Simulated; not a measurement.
## Ga24P24H: course of a relaxation

Theory: DFT PBE, scalar-relativistic, plane waves, PAW. Run with 420 eV cutoff, 2×2×2 k-mesh, shifted by half a step, Gaussian smearing of 0.01 eV, no spin polarisation.

What was changed: H interstitial, charge -1, atoms relaxed at the host's cell.

In a supercell of 49 atoms the defect feels its periodic images.

Spin polarisation was left out.

Command:

```bash
dft run input.yaml --threads 4 --pin off --max-ram 10240MiB --backend cpu --events-out ev --progress --plain --runs-dir out
```

Input:

```yaml
crystal:
  lattice:
    - [7.7621949439, 0.0, -6.3938253771]
    - [-3.881097472, -6.7222580106, -6.3938253771]
    - [-3.881097472, 6.7222580106, -6.3938253771]
  atoms:
    - { symbol: Ga, position: [0.1676709446, 0.3338002259, 0.000817656] }
    - { symbol: Ga, position: [0.3341461545, 0.500240359, 0.6671671011] }
    - { symbol: Ga, position: [0.000817656, 0.1676709446, 0.3338002259] }
    - { symbol: Ga, position: [0.8340152025, 0.5012932147, 0.1666123539] }
    - { symbol: Ga, position: [0.5012932147, 0.1666123539, 0.8340152025] }
    - { symbol: Ga, position: [0.6671671011, 0.3341461545, 0.500240359] }
    - { symbol: Ga, position: [0.3338002259, 0.000817656, 0.1676709446] }
    - { symbol: Ga, position: [0.0010136862, 0.6651360133, 0.8330899175] }
    - { symbol: Ga, position: [0.1666123539, 0.8340152025, 0.5012932147] }
    - { symbol: Ga, position: [0.6651360133, 0.8330899175, 0.0010136862] }
    - { symbol: Ga, position: [0.8330899175, 0.0010136862, 0.6651360133] }
    - { symbol: Ga, position: [0.500240359, 0.6671671011, 0.3341461545] }
    - { symbol: Ga, position: [0.8352350224, 0.1665958187, 0.0008122539] }
    - { symbol: Ga, position: [0.0007787339, 0.3337887249, 0.667081452] }
    - { symbol: Ga, position: [0.667081452, 0.0007787339, 0.3337887249] }
    - { symbol: Ga, position: [0.5007674061, 0.3340078682, 0.1671802705] }
    - { symbol: Ga, position: [0.1665958187, 0.0008122539, 0.8352350224] }
    - { symbol: Ga, position: [0.3340078682, 0.1671802705, 0.5007674061] }
    - { symbol: Ga, position: [0.0008122539, 0.8352350224, 0.1665958187] }
    - { symbol: Ga, position: [0.6670735789, 0.5000561902, 0.8339651783] }
    - { symbol: Ga, position: [0.8339651783, 0.6670735789, 0.5000561902] }
    - { symbol: Ga, position: [0.3337887249, 0.667081452, 0.0007787339] }
    - { symbol: Ga, position: [0.5000561902, 0.8339651783, 0.6670735789] }
    - { symbol: Ga, position: [0.1671802705, 0.5007674061, 0.3340078682] }
    - { symbol: P, position: [0.0429209755, 0.2097932307, 0.8758354645] }
    - { symbol: P, position: [0.2093104128, 0.3758436609, 0.5424586219] }
    - { symbol: P, position: [0.8758354645, 0.0429209755, 0.2097932307] }
    - { symbol: P, position: [0.7093930148, 0.3756398015, 0.0424149269] }
    - { symbol: P, position: [0.3756398015, 0.0424149269, 0.7093930148] }
    - { symbol: P, position: [0.5424586219, 0.2093104128, 0.3758436609] }
    - { symbol: P, position: [0.2097932307, 0.8758354645, 0.0429209755] }
    - { symbol: P, position: [0.8753900297, 0.5419800255, 0.7086149536] }
    - { symbol: P, position: [0.0424149269, 0.7093930148, 0.3756398015] }
    - { symbol: P, position: [0.5419800255, 0.7086149536, 0.8753900297] }
    - { symbol: P, position: [0.7086149536, 0.8753900297, 0.5419800255] }
    - { symbol: P, position: [0.3758436609, 0.5424586219, 0.2093104128] }
    - { symbol: P, position: [0.0425808657, 0.3762905345, 0.2091036825] }
    - { symbol: P, position: [0.2098184071, 0.5420266322, 0.8759261709] }
    - { symbol: P, position: [0.8759261709, 0.2098184071, 0.5420266322] }
    - { symbol: P, position: [0.7091196473, 0.5426928242, 0.3754521541] }
    - { symbol: P, position: [0.3762905345, 0.2091036825, 0.0425808657] }
    - { symbol: P, position: [0.5426928242, 0.3754521541, 0.7091196473] }
    - { symbol: P, position: [0.2091036825, 0.0425808657, 0.3762905345] }
    - { symbol: P, position: [0.8761986788, 0.711823488, 0.0406121282] }
    - { symbol: P, position: [0.0406121282, 0.8761986788, 0.711823488] }
    - { symbol: P, position: [0.5420266322, 0.8759261709, 0.2098184071] }
    - { symbol: P, position: [0.711823488, 0.0406121282, 0.8761986788] }
    - { symbol: P, position: [0.3754521541, 0.7091196473, 0.5426928242] }
    - { symbol: H, position: [0.9148905317, 0.9148905317, 0.9148905317] }
  host:
    lattice:
      - [3.881097472, 0.0, 0.0]
      - [-1.940548736, 3.3611290053, 0.0]
      - [0.0, 0.0, 6.3938253771]
    atoms:
      - { symbol: Ga, position: [0.6666666667, 0.3333333333, 0.4999503391] }
      - { symbol: Ga, position: [0.3333333333, 0.6666666667, -4.96609e-05] }
      - { symbol: P, position: [0.6666666667, 0.3333333333, 0.8740496609] }
      - { symbol: P, position: [0.3333333333, 0.6666666667, 0.3740496609] }
total_charge: -1
basis:
  ecutwfc: 420
  xc_grid: 2
kpoints:
  mp_grid: { grid: [2, 2, 2], shift: [0.5, 0.5, 0.5] }
hamiltonian:
  xc: pbe
scf:
  occupations: { method: gaussian, width: 0.01 }
output:
  forces: true
  stress: false
  eigenvalues: true
  charged_corrections:
    defect_position: [0.94047619, 0.94047619, 0.94047619]
    epsilon: [[12.175, 0.0, 0.0], [0.0, 12.175, 0.0], [0.0, 0.0, 12.9624]]
  write_density: true
  write_potential: true
  elf: true
  volumetric_format: npy
relax:
  adjacent_minimum: "off"
  f_tol: 0.025
  max_steps: 45
```

F is the free energy.

Steps:

| step | F − F(1) (eV) | largest force component (eV/Å) |
| --- | --- | --- |
| 1 | 0.0000 | 0.378 |
| 2 | -0.1200 | 0.294 |
| 3 | -0.2153 | 0.289 |
| 4 | -0.3227 | 0.258 |
| 5 | -0.4038 | 0.102 |
| 6 | -0.4131 | 0.064 |
| 7 | -0.4170 | 0.020 |
| 8 | -0.4170 | 0.020 |

Relaxed structure:

```yaml
crystal:
  lattice:
    - [7.76219, 0.00000, -6.39383]
    - [-3.88110, -6.72226, -6.39383]
    - [-3.88110, 6.72226, -6.39383]
  atoms:
    - { symbol: Ga, position: [0.16827, 0.33611, 0.00142] }
    - { symbol: Ga, position: [0.33309, 0.50057, 0.66625] }
    - { symbol: Ga, position: [0.00142, 0.16827, 0.33611] }
    - { symbol: Ga, position: [0.83088, 0.49632, 0.16408] }
    - { symbol: Ga, position: [0.49632, 0.16408, 0.83088] }
    - { symbol: Ga, position: [0.66625, 0.33309, 0.50057] }
    - { symbol: Ga, position: [0.33611, 0.00142, 0.16827] }
    - { symbol: Ga, position: [0.99812, 0.66725, 0.83219] }
    - { symbol: Ga, position: [0.16408, 0.83088, 0.49632] }
    - { symbol: Ga, position: [0.66725, 0.83219, 0.99812] }
    - { symbol: Ga, position: [0.83219, 0.99812, 0.66725] }
    - { symbol: Ga, position: [0.50057, 0.66625, 0.33309] }
    - { symbol: Ga, position: [0.84614, 0.14627, 0.99650] }
    - { symbol: Ga, position: [0.00027, 0.33672, 0.66525] }
    - { symbol: Ga, position: [0.66525, 0.00027, 0.33672] }
    - { symbol: Ga, position: [0.50380, 0.33270, 0.16511] }
    - { symbol: Ga, position: [0.14627, 0.99650, 0.84614] }
    - { symbol: Ga, position: [0.33270, 0.16511, 0.50380] }
    - { symbol: Ga, position: [0.99650, 0.84614, 0.14627] }
    - { symbol: Ga, position: [0.66741, 0.49644, 0.83567] }
    - { symbol: Ga, position: [0.83567, 0.66741, 0.49644] }
    - { symbol: Ga, position: [0.33672, 0.66525, 0.00027] }
    - { symbol: Ga, position: [0.49644, 0.83567, 0.66741] }
    - { symbol: Ga, position: [0.16511, 0.50380, 0.33270] }
    - { symbol: P, position: [0.04453, 0.21620, 0.87346] }
    - { symbol: P, position: [0.20878, 0.37650, 0.54017] }
    - { symbol: P, position: [0.87346, 0.04453, 0.21620] }
    - { symbol: P, position: [0.71313, 0.36574, 0.03977] }
    - { symbol: P, position: [0.36574, 0.03977, 0.71313] }
    - { symbol: P, position: [0.54017, 0.20878, 0.37650] }
    - { symbol: P, position: [0.21620, 0.87346, 0.04453] }
    - { symbol: P, position: [0.87369, 0.54309, 0.70671] }
    - { symbol: P, position: [0.03977, 0.71313, 0.36574] }
    - { symbol: P, position: [0.54309, 0.70671, 0.87369] }
    - { symbol: P, position: [0.70671, 0.87369, 0.54309] }
    - { symbol: P, position: [0.37650, 0.54017, 0.20878] }
    - { symbol: P, position: [0.04172, 0.37617, 0.20952] }
    - { symbol: P, position: [0.20880, 0.54421, 0.87522] }
    - { symbol: P, position: [0.87522, 0.20880, 0.54421] }
    - { symbol: P, position: [0.70902, 0.54083, 0.37444] }
    - { symbol: P, position: [0.37617, 0.20952, 0.04172] }
    - { symbol: P, position: [0.54083, 0.37444, 0.70902] }
    - { symbol: P, position: [0.20952, 0.04172, 0.37617] }
    - { symbol: P, position: [0.87367, 0.70544, 0.04102] }
    - { symbol: P, position: [0.04102, 0.87367, 0.70544] }
    - { symbol: P, position: [0.54421, 0.87522, 0.20880] }
    - { symbol: P, position: [0.70544, 0.04102, 0.87367] }
    - { symbol: P, position: [0.37444, 0.70902, 0.54083] }
    - { symbol: H, position: [0.95979, 0.95979, 0.95979] }
```

The run converged. The run took 110 s on 4 threads of Intel(R) Xeon(R) 6975P-C (Granite Rapids) (shared host), peak memory 2.7 GiB.